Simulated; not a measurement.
Runs of the program on PbS. It takes space group P-6m2 (No. 187, hexagonal). Conventional cell: a = 4.090 Å, b = 4.090 Å, c = 3.788 Å, α = 90.00°, β = 90.00°, γ = 120.00°. Pb (site symmetry -6m2) has 6 S at 3.03 Å as nearest neighbours. S (site symmetry -6m2) is surrounded by 6 Pb at 3.03 Å. Measurements of this composition are mostly on another form, of space group No. 225.

```tsv
level	pressure (GPa)
r2SCAN	-0.9
PBE	(a)
PBEsol	-2.8
LDA	-4.4
```

Alike in all rows: task band structure; potentials or basis all-electron LAPW, scalar-relativistic; no spin polarisation; cell as given; k mesh 8 × 8 × 7; cutoff (eV) 170; smearing fermi-dirac 0.05 eV; basis error allowed 0.001 eV/atom.

Question: Fill in the values left out.

Answer: (a) 0.0.

Time and hardware: 4 timed runs behind this (inputs of 2 atoms) took 25 to 27 s of wall time each, on one thread of Intel Xeon at 2.7 GHz. The hosts were shared, and the program was a development build.
